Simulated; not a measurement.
**MnIr: the effect of functional**

The system is MnIr.

```xyz
2
Lattice="2.6891 0.0000 0.0000 0.0000 2.6891 0.0000 0.0000 0.0000 3.5938" Properties=species:S:1:pos:R:3 pbc="T T T"
Ir    0.0000    0.0000    0.0000
Mn    1.3445    1.3445    1.7969
```

The cell isn't the ideal one: volume scaled by 0.96.

Alike in all runs:

* Program: an electronic-structure code
* Task: single point
* Potentials or basis: built-in PAW
* k mesh: 10 × 10 × 7
* Occupations: fermi-dirac, width 0.05 eV
* Spin: collinear spin, ferromagnetic start
* Starting moments: [0.6, 4.0] μB

| functional | cutoff | pressure (GPa) | moment (μB) |
| --- | --- | --- | --- |
| LDA | 420 eV (not typed: the program's choice for these potentials) | -20.1 | 1.10 |
| PBEsol | 420 eV (not typed: the program's choice for these potentials) | -11.8 | 1.34 |
| r2SCAN | 500 eV (not typed: the program's choice for these potentials) | ? | ? |

What does the run with functional r2SCAN give?

Pressure 15.9 GPa; moment 3.13 μB.

Caveats: the PAW data sets come from PBE, with cores solved anew for the run's functional, which leaves a small shift of forces and pressure; the starting moments weren't kept (some runs); the moment fell far below its start of 4 μB, so a state of higher moment may lie lower in energy (some runs); the magnetic or orbital state may not be the lowest (some runs).

Runs at the PBE level aren't shown here.

Wall time of the runs with 2 atoms in the input: LDA single point, 7.5 s; PBEsol single point, 8 s; r2SCAN single point, 18 s. They ran on 2 threads of AMD EPYC (Zen 3). Launch command: `dft run input.yaml --threads 2 --pin off --max-ram 5632MiB --backend cpu --events-out ev --progress --plain --runs-dir out`. The times give a sense of scale, and aren't a controlled comparison. The hosts were shared with other jobs. The program was a development build.
